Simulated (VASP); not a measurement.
Input of a VASP 6.6.1 run:

INCAR

```
SYSTEM = SnP
ALGO = Fast
EDIFF = 1E-7
ENCUT = 450
GGA = PE
ISIF = 2
ISMEAR = 0
LASPH = .True.
LCHARG = .False.
LREAL = .False.
LWAVE = .False.
NBANDS = 16
NELM = 80
PREC = Accurate
SIGMA = 0.02
```

File KPOINTS:

```
k-points
0
Gamma
  4 4 4
  0 0 0
```

Contents of POSCAR:

```
SnP
1.0
    0.0000000000      2.7793363473      2.7793363473
    2.7793363473      0.0000000000      2.7793363473
    2.7793363473      2.7793363473      0.0000000000
Sn P
1 1
Direct
    0.5000000000      0.5000000000      0.5000000000
    0.0000000000      0.0000000000      0.0000000000
```

Potentials or basis: VASP PAW PBE potentials, release 64 (Sn_d_GW, P_GW).

The run is started by

```console
$ cat potpaw_PBE.64/Sn_d_GW/POTCAR potpaw_PBE.64/P_GW/POTCAR > POTCAR
$ mpirun -np 1 vasp_std > vasp.out
```

**Question.** Predict the band gap on the k mesh.

**Answer.** None (metal or under the smearing width).

**Question.** Estimate the pressure.

**Answer.** 1.1 GPa.

Caveat: the k mesh is coarse (spacing up to 0.49 Å⁻¹), so the values aren't converged.

Run time: the PBE single point behind this (2 atoms in its input) needed 19 s on one MPI rank of Intel Xeon Platinum 8488C (Sapphire Rapids). The host was shared with other jobs.
